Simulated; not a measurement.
I need a single point of BaSnF6, space group R-3. Use the DFT code, driven from Python. Level of theory: PBE, PAW, cutoff 470 eV, 3×3×3 k-points, fixed occupations.

```
Ba Sn F
1.0
     3.70129    2.13694    2.46874
    -3.70129    2.13694    2.46874
     0.00000   -4.27388    2.46874
Ba Sn F
1 1 6
Direct
  0.00000 0.00000 0.00000
  0.50000 0.50000 0.50000
  0.27024 0.16388 0.56938
  0.56938 0.27024 0.16388
  0.83612 0.43062 0.72976
  0.43062 0.72976 0.83612
  0.72976 0.83612 0.43062
  0.16388 0.56938 0.27024
```

Script `basnf6.py`:
```python
"""Single point of BaSnF6."""

import warnings

import dft as az
import numpy as np
from pymatgen.core import Structure

params = {
    "functional": "pbe",
    "ecut": 470,
    "k_density": 2.3,
}

warnings.simplefilter("ignore", az.DeckWarning)

system = (
    az.Lattice.of((3.70128647, 2.13693874, 2.46873732), (-3.70128647, 2.13693874, 2.46873732), (0.0, -4.27387748, 2.46873732))
    .atom("Ba", (0.0, 0.0, 0.0))
    .atom("Sn", (0.5, 0.5, 0.5))
    .atom("F", (0.27023798, 0.16388079, 0.56937845))
    .atom("F", (0.56937845, 0.27023798, 0.16388079))
    .atom("F", (0.83611921, 0.43062155, 0.72976202))
    .atom("F", (0.43062155, 0.72976202, 0.83611921))
    .atom("F", (0.72976202, 0.83611921, 0.43062155))
    .atom("F", (0.16388079, 0.56937845, 0.27023798))
)

# the calculation
calc = (
    system.calculation()
    .functional(params["functional"])  # exchange and correlation
    .basis(params["ecut"])  # plane waves up to this kinetic energy
    .kpoints(density=params["k_density"])
    .occupations(az.OccupationsMethod.FIXED)  # no smearing
    .compute(band_table=True)
)
res = calc.run(threads=1)
r = res.report

print(f"free energy      {r['free_energy_ev']:.5f} eV")
print(f"per atom         {r['free_energy_ev'] / len(res.lattice.sites):.5f} eV")
print(f"SCF iterations   {r['n_iterations']}  (converged: {r['converged']})")

terms = r["components"]
print({name: round(terms[name], 3) for name in ("e_kinetic", "e_hartree", "e_xc", "e_local", "e_nonlocal")})

# band edges over the mesh points; the true edges can lie between them
levels = np.array(r["eigenvalues_ev"])
filled = round(r["n_electrons"] / 2)
top, bottom = levels[:, filled - 1], levels[:, filled]
print("top of band", filled, "at k =", r["kpoints_frac"][top.argmax()], f"{top.max():.4f} eV")
print("bottom of band", filled + 1, "at k =", r["kpoints_frac"][bottom.argmin()], f"{bottom.min():.4f} eV")
print(f"gap by band count {bottom.min() - top.max():.3f} eV, least direct gap {(bottom - top).min():.3f} eV")

final = Structure(res.lattice.cell_ang, [s.symbol for s in res.lattice.sites], [s.position_frac for s in res.lattice.sites])
# count neighbours out to a fixed multiple of the shortest distance
for index, (site, neighbours) in enumerate(zip(final, final.get_all_neighbors(5.5))):
    first = min(n.nn_distance for n in neighbours)
    shell = [n for n in neighbours if n.nn_distance < 1.2 * first]
    mean = sum(n.nn_distance for n in shell) / len(shell)
    print(f"atom {index} {site.specie.symbol}: {len(shell)} neighbours within 1.2 of the shortest distance, mean {mean:.3f} A")
```

Output of `python basnf6.py`:
```text
free energy      -16831.80209 eV
per atom         -2103.97526 eV
SCF iterations   6  (converged: True)
{'e_kinetic': 1596.993, 'e_hartree': 2140.157, 'e_xc': -1026.516, 'e_local': -5040.288, 'e_nonlocal': 469.445}
top of band 33 at k = [0.0, 0.0, 0.3333333333333333] 3.3280 eV
bottom of band 34 at k = [0.0, 0.0, 0.0] 8.8046 eV
gap by band count 5.477 eV, least direct gap 5.488 eV
atom 0 Ba: 12 neighbours within 1.2 of the shortest distance, mean 2.861 A
atom 1 Sn: 6 neighbours within 1.2 of the shortest distance, mean 1.981 A
atom 2 F: 1 neighbours within 1.2 of the shortest distance, mean 1.981 A
atom 3 F: 1 neighbours within 1.2 of the shortest distance, mean 1.981 A
atom 4 F: 1 neighbours within 1.2 of the shortest distance, mean 1.981 A
atom 5 F: 1 neighbours within 1.2 of the shortest distance, mean 1.981 A
atom 6 F: 1 neighbours within 1.2 of the shortest distance, mean 1.981 A
atom 7 F: 1 neighbours within 1.2 of the shortest distance, mean 1.981 A
```

Notes:
- Absolute energies stand on the zero of these potentials, so only differences at equal settings mean something.
- Along an axis with an odd division the mesh misses the point at one half; a gap read on a finite mesh is an upper bound on this functional's gap.
- Semilocal gaps usually lie well under measured ones.
- The energy terms are those on the plane-wave grid, with the one-centre PAW part apart; the terms shown are only some of the summands, so they needn't add up to F.
- The k-point mesh is coarse, and energy and stress weren't tested for convergence.
- The structure comes from a database of computed cells and needn't be a stable or known phase.
- Gaps and levels are Kohn-Sham values on a finite set of k-points, without spin-orbit coupling.
- Timing: 2.9 s on 1 thread of AMD EPYC 7R43 64-Core Processor (Zen 3) (shared host), peak memory 0.46 GiB.

(Lines on the test bed's own set-up are left out of the output.)
